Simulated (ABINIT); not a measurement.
# NbSiAs (P4/nmm) in ABINIT: reference runs

Aim: a first look at NbSiAs with PBE, on the cell as given and on a disturbed one.

All numbers are computed with ABINIT 10.8.3 (patched build); they aren't measurements. Logs are shortened: lines on timing, memory, paths and dates and some standing lists are left out, and cuts for length are marked. The log counts tension as positive stress, the text compression.

## (1) Starting point

Symmetry: P4/nmm, No. 129, tetragonal system. Conventional cell: a = 3.491 Å, b = 3.491 Å, c = 7.899 Å, α = 90.00°, β = 90.00°, γ = 90.00°. Nb (site symmetry 4mm) is surrounded by 4 Si at 2.67 Å and 5 As at 2.68 to 2.81 Å. As (site symmetry 4mm) is surrounded by 5 Nb at 2.68 to 2.81 Å and 4 As at 3.03 Å. Around Si (site symmetry -4m2) lie 4 Si at 2.47 Å and 4 Nb at 2.67 Å.

## (2) Single point, PBE

run.abi reads:

```
pp_dirpath "./"
pseudos "Nb.GGA_PBE-JTH.xml, As.GGA_PBE-JTH.xml, Si.GGA_PBE-JTH.xml"

structure "poscar:POSCAR"
natom 6

ecut 435.382180 eV
pawecutdg 32.0

kptopt 1
ngkpt 8 8 4
nshiftk 1
shiftk 0.0 0.0 0.0

ixc 11

nband 39
occopt 3
tsmear 0.05 eV

nstep 100
tolvrs 1.0e-9

iomode 3
prtwf 0
prtden 0
prteig 0
prtebands 0
enunit 1
```

POSCAR reads:

```
NbSiAs
1.0
    3.4908000000      0.0000000000      0.0000000000
    0.0000000000      3.4908000000      0.0000000000
    0.0000000000      0.0000000000      7.8992000000
Nb As Si
2 2 2
Direct
    0.0000000000      0.5000000000      0.7442000000  Nb
    0.5000000000      0.0000000000      0.2558000000  Nb
    0.0000000000      0.5000000000      0.3883000000  As
    0.5000000000      0.0000000000      0.6117000000  As
    0.5000000000      0.5000000000      0.0000000000  Si
    0.0000000000      0.0000000000      0.0000000000  Si
```

Potentials or basis: JTH PAW PBE v2.0.

Command:

```console
abinit run.abi > log 2>&1
```

run.abo:

```text
.Version 10.8.3 of ABINIT
 Symmetries : space group P4/n m m (#129); Bravais tP (primitive tetrag.)
================================================================================
 Values of the parameters that define the memory need of the present run
     intxc =       0    ionmov =       0      iscf =      17    lmnmax =      18
     lnmax =       6     mgfft =      54  mpssoang =       3    mqgrid =    3802
     natom =       6  nloc_mem =       2    nspden =       1   nspinor =       1
    nsppol =       1      nsym =      16    n1xccc =       1    ntypat =       3
    occopt =       3   xclevel =       2
       mpw =        2012          nfft =       31104          nkpt =          45
 PAW method is used; the additional fine FFT grid is defined by:
   mgfftf=        80    nfftf =    103680
================================================================================
================================================================================

--------------------------------------------------------------------------------
------------- Echo of variables that govern the present computation ------------
--------------------------------------------------------------------------------
 -outvars: echo values of preprocessed input variables --------
            acell      1.0000000000E+00  1.0000000000E+00  1.0000000000E+00 Bohr
              amu      9.29063800E+01  7.49215900E+01  2.80855000E+01
             ecut      1.60000000E+01 Hartree
           enunit           1
              ixc          11
         kptrlatt        8    0    0      0    8    0      0    0    4
          kptrlen      5.27732477E+01
            natom           6
            nband          39
            ngfft          24      24      54
          ngfftdg          36      36      80
             nkpt          45
            nstep         100
             nsym          16
           ntypat           3
           occopt           3
        pawecutdg      3.20000000E+01 Hartree
         pawxcdev           0
           prtden           0
        prtebands           0
           prteig           0
            prtwf           0
            rprim      6.5966559603E+00  0.0000000000E+00  0.0000000000E+00
                       0.0000000000E+00  6.5966559603E+00  0.0000000000E+00
                       0.0000000000E+00  0.0000000000E+00  1.4927324614E+01
          spgroup         129
           tolvrs      1.00000000E-09
           tsmear      1.83746611E-03 Hartree
            typat      1  1  2  2  3  3
           useylm           1
           xangst      0.0000000000E+00  1.7454000000E+00  5.8785846400E+00
                       1.7454000000E+00  0.0000000000E+00  2.0206153600E+00
                       0.0000000000E+00  1.7454000000E+00  3.0672593600E+00
                       1.7454000000E+00  0.0000000000E+00  4.8319406400E+00
                       1.7454000000E+00  1.7454000000E+00  0.0000000000E+00
                       0.0000000000E+00  0.0000000000E+00  0.0000000000E+00
            xcart      0.0000000000E+00  3.2983279802E+00  1.1108914978E+01
                       3.2983279802E+00  0.0000000000E+00  3.8184096362E+00
                       0.0000000000E+00  3.2983279802E+00  5.7962801475E+00
                       3.2983279802E+00  0.0000000000E+00  9.1310444662E+00
                       3.2983279802E+00  3.2983279802E+00  0.0000000000E+00
                       0.0000000000E+00  0.0000000000E+00  0.0000000000E+00
             xred      0.0000000000E+00  5.0000000000E-01  7.4420000000E-01
                       5.0000000000E-01  0.0000000000E+00  2.5580000000E-01
                       0.0000000000E+00  5.0000000000E-01  3.8830000000E-01
                       5.0000000000E-01  0.0000000000E+00  6.1170000000E-01
                       5.0000000000E-01  5.0000000000E-01  0.0000000000E+00
                       0.0000000000E+00  0.0000000000E+00  0.0000000000E+00
            znucl       41.00000   33.00000   14.00000

================================================================================

 chkinp: Checking input parameters for consistency.

================================================================================
== DATASET  1 ==================================================================

--- !DatasetInfo
iteration_state: {dtset: 1, }
dimensions: {natom: 6, nkpt: 45, mband: 39, nsppol: 1, nspinor: 1, nspden: 1, mpw: 2012, }
cutoff_energies: {ecut:  16.0, pawecutdg:  32.0, }
electrons: {nelect:   6.40000000E+01, charge:   0.00000000E+00, occopt:   3.00000000E+00, tsmear:   1.83746611E-03, }
meta: {optdriver: 0, ionmov: 0, optcell: 0, iscf: 17, paral_kgb: 0, }
...

 Exchange-correlation functional for the present dataset will be:
  GGA: Perdew-Burke-Ernzerhof functional - ixc=11
  J.P.Perdew, K.Burke, M.Ernzerhof, PRL 77, 3865 (1996)

 Real(R)+Recip(G) space primitive vectors, cartesian coordinates (Bohr,Bohr^-1):
[... 138 lines left out ...]
       0.000000000000      0.500000000000      0.744200000000
       0.500000000000      0.000000000000      0.255800000000
       0.000000000000      0.500000000000      0.388300000000
       0.500000000000      0.000000000000      0.611700000000
       0.500000000000      0.500000000000      0.000000000000
       0.000000000000      0.000000000000      0.000000000000
 rms dE/dt=  3.2047E-02; max dE/dt=  9.5218E-02; dE/dt below (all hartree)
    1      -0.000000000000     -0.000000000000     -0.095217846579
    2       0.000000000000      0.000000000000      0.095217846579
    3       0.000000000000      0.000000000000     -0.013289438030
    4       0.000000000000      0.000000000000      0.013289438030
    5       0.000000000000      0.000000000000      0.000000000000
    6       0.000000000000     -0.000000000000     -0.000000000000

 cartesian coordinates (angstrom) at end:
    1      0.00000000000000     1.74540000000000     5.87858464000000
    2      1.74540000000000     0.00000000000000     2.02061536000000
    3      0.00000000000000     1.74540000000000     3.06725936000000
    4      1.74540000000000     0.00000000000000     4.83194064000000
    5      1.74540000000000     1.74540000000000     0.00000000000000
    6      0.00000000000000     0.00000000000000     0.00000000000000

 cartesian forces (hartree/bohr) at end:
    1      0.00000000000000     0.00000000000000     0.00637876170333
    2     -0.00000000000000    -0.00000000000000    -0.00637876170333
    3     -0.00000000000000    -0.00000000000000     0.00089027594521
    4     -0.00000000000000    -0.00000000000000    -0.00089027594521
    5     -0.00000000000000    -0.00000000000000    -0.00000000000000
    6     -0.00000000000000     0.00000000000000     0.00000000000000
 frms,max,avg= 2.1468631E-03 6.3787617E-03   0.000E+00  0.000E+00  0.000E+00 h/b

 cartesian forces (eV/Angstrom) at end:
    1      0.00000000000000     0.00000000000000     0.32800911494631
    2     -0.00000000000000    -0.00000000000000    -0.32800911494631
    3     -0.00000000000000    -0.00000000000000     0.04577982975816
    4     -0.00000000000000    -0.00000000000000    -0.04577982975816
    5     -0.00000000000000    -0.00000000000000    -0.00000000000000
    6     -0.00000000000000     0.00000000000000     0.00000000000000
 frms,max,avg= 1.1039614E-01 3.2800911E-01   0.000E+00  0.000E+00  0.000E+00 e/A
 length scales=  1.000000000000  1.000000000000  1.000000000000 bohr
              =  0.529177210544  0.529177210544  0.529177210544 angstroms
 Fermi (or HOMO) energy (eV) =  11.40128   Average Vxc (eV)= -11.67913
 Eigenvalues (   eV  ) for nkpt=  45  k points:
 kpt#   1, nband= 39, wtk=  0.00391, kpt=  0.0000  0.0000  0.0000 (reduced coord)
 -43.69300  -43.69213  -24.36985  -24.36802  -24.36637  -24.36637  -24.36026  -24.35360
 -24.35082  -24.35016  -24.35016  -24.34888  -19.83753  -19.79592  -19.76056  -19.76056
 -19.75611  -19.75611   -2.38372   -0.52157    0.48707    6.31253    6.90949    7.78163
   7.94058    7.94058    8.69679    9.37766    9.37766   10.49539   10.86380   10.86380
  12.19541   12.20450   12.38420   12.70356   13.45420   13.45420   15.33281
 prteigrs : prtvol=0 or 1, do not print more k-points.

--- !EnergyTerms
iteration_state     : {dtset: 1, }
comment             : Components of total free energy in Hartree
kinetic             :  3.74325252343090E+01
hartree             :  1.03392695805480E+02
xc                  : -2.24524069392606E+01
Ewald energy        : -2.11233118942755E+02
psp_core            :  8.63616880659748E+00
local_psp           : -2.95838177949039E+02
PAW spherical_terms :  2.91574539555747E+01
internal            : -3.50904860029093E+02
'-kT*entropy'       : -4.44231322536026E-04
total_energy        : -3.50905304260415E+02
total_energy_eV     : -9.54861976999365E+03
...

--- !EnergyTermsDC
iteration_state     : {dtset: 1, }
comment             : '"Double-counting" decomposition of free energy'
band_energy         : -2.65960041349152E+01
Ewald energy        : -2.11233118942755E+02
psp_core            :  8.63616880659748E+00
xc_dc               : -1.01092233322707E+02
PAW spherical_terms : -2.06196694724343E+01
internal            : -3.50904857066213E+02
'-kT*entropy'       : -4.44231322536026E-04
total_energy_dc     : -3.50905301297536E+02
total_energy_dc_eV  : -9.54861968936959E+03
...

--- !EnergyTermsWithPAWCore
iteration_state     : {dtset: 1, }
comment             : 'Components of total free energy, including PAW core contributions'
Total energy        : -1.27421290891938E+04
Total energy DC     : -1.27421290862309E+04
Total energy (eV)   : -3.46730996242201E+05
Total energy DC (eV): -3.46730996161577E+05
...

 Cartesian components of stress tensor (hartree/bohr^3)
  sigma(1 1)= -8.84449427E-05  sigma(3 2)=  0.00000000E+00
  sigma(2 2)= -8.84449427E-05  sigma(3 1)=  0.00000000E+00
  sigma(3 3)= -8.78550663E-05  sigma(2 1)=  0.00000000E+00

-Cartesian components of stress tensor (GPa)         [Pressure=  2.5964E+00 GPa]
- sigma(1 1)= -2.60214005E+00  sigma(3 2)=  0.00000000E+00
- sigma(2 2)= -2.60214005E+00  sigma(3 1)=  0.00000000E+00
- sigma(3 3)= -2.58478529E+00  sigma(2 1)=  0.00000000E+00

== END DATASET(S) ==============================================================
================================================================================

 -outvars: echo values of variables after computation  --------
            acell      1.0000000000E+00  1.0000000000E+00  1.0000000000E+00 Bohr
           etotal     -3.5090530130E+02
            fcart      4.7833988006E-31  4.1854739506E-31  6.3787617033E-03
                      -4.7833988006E-31 -4.1854739506E-31 -6.3787617033E-03
                      -0.0000000000E+00 -0.0000000000E+00  8.9027594521E-04
                      -0.0000000000E+00 -0.0000000000E+00 -8.9027594521E-04
                      -0.0000000000E+00 -2.3916994003E-31 -1.1133053087E-29
                      -0.0000000000E+00  2.3916994003E-31  1.1696751977E-29
            rprim      6.5966559603E+00  0.0000000000E+00  0.0000000000E+00
                       0.0000000000E+00  6.5966559603E+00  0.0000000000E+00
                       0.0000000000E+00  0.0000000000E+00  1.4927324614E+01
           strten     -8.8444942688E-05 -8.8444942688E-05 -8.7855066307E-05
                       0.0000000000E+00  0.0000000000E+00  0.0000000000E+00
           xangst      0.0000000000E+00  1.7454000000E+00  5.8785846400E+00
                       1.7454000000E+00  0.0000000000E+00  2.0206153600E+00
                       0.0000000000E+00  1.7454000000E+00  3.0672593600E+00
                       1.7454000000E+00  0.0000000000E+00  4.8319406400E+00
                       1.7454000000E+00  1.7454000000E+00  0.0000000000E+00
                       0.0000000000E+00  0.0000000000E+00  0.0000000000E+00
             xred      0.0000000000E+00  5.0000000000E-01  7.4420000000E-01
                       5.0000000000E-01  0.0000000000E+00  2.5580000000E-01
                       0.0000000000E+00  5.0000000000E-01  3.8830000000E-01
                       5.0000000000E-01  0.0000000000E+00  6.1170000000E-01
                       5.0000000000E-01  5.0000000000E-01  0.0000000000E+00
                       0.0000000000E+00  0.0000000000E+00  0.0000000000E+00
 Calculation completed.
```

It took 3.6 min on 1 thread of Intel Xeon Platinum 8559C (Emerald Rapids), shared host; peak memory 0.19 GiB.

What came out:

- Free energy: -9548.6197 eV
- Pressure: 2.6 GPa
- Largest force: 0.328 eV/Å
- Band gap on the k mesh: none (metal or under the smearing width)
- Valence electrons inside the program's atomic spheres: Nb 10.18; As 12.69; Si 1.57

Forces in eV/Å, atoms in the order of the input:
```
Nb   0.000  0.000  0.328
Nb   0.000  0.000 -0.328
As   0.000  0.000  0.046
As   0.000  0.000 -0.046
Si   0.000  0.000  0.000
Si   0.000  0.000  0.000
```

Levels at points of the mesh, in eV from the Fermi level:
| k point | band 29 | band 30 | band 31 | band 32 | band 33 | band 34 | band 35 | band 36 |
| --- | --- | --- | --- | --- | --- | --- | --- | --- |
| (0.00, 0.00, 0.00) | -2.02 | -0.91 | -0.54 | -0.54 | 0.79 | 0.80 | 0.98 | 1.30 |
| (0.50, 0.00, 0.00) | -2.04 | -2.04 | -1.25 | -1.25 | 1.32 | 1.32 | 2.38 | 2.38 |
| (0.50, 0.50, 0.00) | -2.90 | -2.90 | -2.13 | -2.13 | 2.29 | 2.29 | 2.66 | 2.66 |
| (0.00, 0.00, 0.50) | -2.63 | -0.91 | 0.18 | 0.41 | 0.41 | 0.87 | 0.91 | 1.42 |
| (0.50, 0.00, 0.50) | -1.99 | -1.99 | -0.87 | -0.87 | 1.67 | 1.67 | 1.75 | 1.75 |
| (0.50, 0.50, 0.50) | -2.50 | -2.50 | -2.45 | -2.45 | 1.02 | 1.02 | 2.29 | 2.29 |

## (3) Single point, PBE (atoms moved at random, drawn with an rms of 0.05 Å)

run.abi reads:

```
pp_dirpath "./"
pseudos "Nb.GGA_PBE-JTH.xml, As.GGA_PBE-JTH.xml, Si.GGA_PBE-JTH.xml"

acell 3.4908 3.4908 7.8992 Angstrom
rprim
     1.0000000000     0.0000000000     0.0000000000
     0.0000000000     1.0000000000     0.0000000000
     0.0000000000     0.0000000000     1.0000000000
ntypat 3
znucl 41 33 14
natom 6
typat 1 1 2 2 3 3
xcart
    -0.0147870288     1.7500951260     5.8881110752
     1.7785800540    -0.0147102312     2.0417062240
     0.0089015400     1.6940887308     3.0936821840
     1.7232264384     0.0078368460     4.8308031552
     1.7516101332     1.7337477096     0.0229629744
     0.0176564664    -0.0364369704    -0.0341324432 Angstrom
chkprim 0
chksymtnons 0
tolsym 1.0e-6

ecut 16.0
pawecutdg 32.0

kptopt 1
ngkpt 8 8 4
nshiftk 1
shiftk 0.0 0.0 0.0

ixc 11

nband 39
occopt 3
tsmear 0.05 eV

nstep 100
tolvrs 1.0e-9

iomode 3
prtwf 0
prtden 0
prteig 0
prtebands 0
```

Potentials or basis: JTH PAW PBE v2.0.

Command:

```console
abinit run.abi > log 2>&1
```

run.abo:

```text
.Version 10.8.3 of ABINIT
 Symmetries : space group P1 (#  1); Bravais aP (primitive triclinic)
================================================================================
 Values of the parameters that define the memory need of the present run
     intxc =       0    ionmov =       0      iscf =      17    lmnmax =      18
     lnmax =       6     mgfft =      54  mpssoang =       3    mqgrid =    3802
     natom =       6  nloc_mem =       2    nspden =       1   nspinor =       1
    nsppol =       1      nsym =       1    n1xccc =       1    ntypat =       3
    occopt =       3   xclevel =       2
       mpw =        2012          nfft =       31104          nkpt =         132
 PAW method is used; the additional fine FFT grid is defined by:
   mgfftf=        80    nfftf =    103680
================================================================================
================================================================================

--------------------------------------------------------------------------------
[... 335 lines left out ...]
            fcart      1.1146052542E-03 -3.7679556968E-03  2.9177155844E-03
                      -5.4586492144E-03 -5.0488327724E-03 -1.1929121878E-02
                       3.0076783147E-03  6.2984746691E-03 -1.4746836000E-03
                       1.6919748508E-03 -1.1889970680E-03  9.3692455145E-04
                       5.7025463660E-04 -3.4329924610E-03 -4.4013744418E-04
                      -9.2586384191E-04  7.1403033291E-03  9.9893027866E-03
           strten     -7.8887824024E-05 -1.0116763242E-04 -8.9377999577E-05
                      -3.0721949556E-05  1.1940828255E-05 -5.1503873168E-07
           xangst     -1.4787028800E-02  1.7500951260E+00  5.8881110752E+00
                       1.7785800540E+00 -1.4710231200E-02  2.0417062240E+00
                       8.9015400000E-03  1.6940887308E+00  3.0936821840E+00
                       1.7232264384E+00  7.8368460000E-03  4.8308031552E+00
                       1.7516101332E+00  1.7337477096E+00  2.2962974400E-02
                       1.7656466400E-02 -3.6436970400E-02 -3.4132443200E-02
             xred     -4.2360000000E-03  5.0134500000E-01  7.4540600000E-01
                       5.0950500000E-01 -4.2140000000E-03  2.5847000000E-01
                       2.5500000000E-03  4.8530100000E-01  3.9164500000E-01
                       4.9364800000E-01  2.2450000000E-03  6.1155600000E-01
                       5.0177900000E-01  4.9666200000E-01  2.9070000000E-03
                       5.0580000000E-03 -1.0438000000E-02 -4.3210000000E-03
 Calculation completed.
```

Wall time 14 min (1 thread of Intel Xeon Platinum 8559C (Emerald Rapids), shared host); peak memory 0.34 GiB.

What came out:

```yaml
Free_energy: -9548.5842 eV
Pressure: 2.6 GPa
Largest_force: 0.723 eV/Å
Band_gap_on_the_k_mesh: none (metal or under the smearing width)
Valence_electrons_inside_the_program's_atomic_spheres: Nb 10.19, 10.18; As 12.68, 12.69; Si 1.58, 1.57
```

Forces in eV/Å, atoms in the order of the input:
```
Nb   0.057 -0.194  0.150
Nb  -0.281 -0.260 -0.613
As   0.155  0.324 -0.076
As   0.087 -0.061  0.048
Si   0.029 -0.177 -0.023
Si  -0.048  0.367  0.514
```
